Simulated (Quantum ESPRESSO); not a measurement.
Crystal: NbW.

```xyz
2
Lattice="1.6174 -2.2736 0.0000 1.6174 2.2736 0.0000 0.0000 0.0000 4.5985" Properties=species:S:1:pos:R:3 pbc="T T T"
W     1.6174    0.0000    2.2992
Nb    0.0000    0.0000    0.0000
```

The cell comes from a database or a generator and needn't be the stable form of this composition.

Base run:

* Program: Quantum ESPRESSO 7.5
* Functional: PBEsol
* Potentials or basis: PseudoDojo 0.4.1 SR PBEsol standard
* Cutoff: 1116 eV
* Density cutoff: 4463 eV
* k mesh: 10 × 10 × 6
* Occupations: fermi-dirac, width 0.05 eV
* Spin: no spin polarisation

Its results: band gap on the k mesh none (metal or under the smearing width); pressure -6.6 GPa.

Q: The run is repeated on the same cell with these changes: potentials or basis from PseudoDojo 0.4.1 SR PBEsol standard to PseudoDojo 0.4 FR PBEsol standard; spin from no spin polarisation to spin-orbit coupling, no magnetisation. What comes out?

A: Band gap on the k mesh none (metal or under the smearing width); pressure -6.1 GPa.

Caveats: spin-orbit coupling is left out, which moves the levels of the heavy elements (some runs).

Wall time of the runs with 2 atoms in the input: PBEsol band structure, 66 s; PBEsol band structure with spin-orbit coupling, 7.2 min. They ran on 2 MPI ranks of Intel Xeon at 2.7 GHz. Each time covers all that its run computed. The hosts were shared with other jobs, which can slow a run.
